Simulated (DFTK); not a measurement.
CsAu:

```
CELL_PARAMETERS angstrom
4.25800 0.00000 0.00000
0.00000 4.25800 0.00000
0.00000 0.00000 4.25800
ATOMIC_POSITIONS crystal
Au 0.00000 0.00000 0.00000
Cs 0.50000 0.50000 0.50000
```

```yaml
Program: DFTK 0.8.2
Task: single point
Functional: PBEsol
Potentials_or_basis: dojo.nc.sr.pbesol.v0_4_1.standard.upf (PBEsol)
Cutoff: 1034 eV
k_mesh: 6 × 6 × 6
Occupations: fermi-dirac, width 0.05 eV
Spin: no spin polarisation
```

On this cell: pressure -0.9 GPa; largest force zero by symmetry; band gap on the k mesh 0.90 eV, indirect (least direct gap 1.54 eV).

The same run follows on a disturbed copy (atoms moved at random, drawn with an rms of 0.05 Å):

```
Au Cs
1.0
     4.25800    0.00000    0.00000
     0.00000    4.25800    0.00000
     0.00000    0.00000    4.25800
Au Cs
1 1
Direct
  0.99058 0.99502 0.00343
  0.50169 0.50580 0.48972
```

What does the disturbed cell give?

The energy moves by +1.4 meV/atom; pressure -0.9 GPa; largest force 0.064 eV/Å; band gap on the k mesh 0.92 eV, indirect (least direct gap 1.55 eV).

Forces in eV/Å, atoms in the order of the input:
```
Au   0.035  0.034 -0.043
Cs  -0.035 -0.034  0.043
```

Caveats: spin-orbit coupling is left out, which moves the levels of the heavy elements.

A k mesh can miss the band edges.

Timing: of two timed runs behind this (PBEsol single point; inputs of 2 atoms), the shorter needed 2.2 min of wall time and the longer 20 min, on one thread of Intel Xeon Platinum 8488C (Sapphire Rapids). Launch command: `julia --threads=1 run.jl`. The hosts were shared with other jobs, which can slow a run.
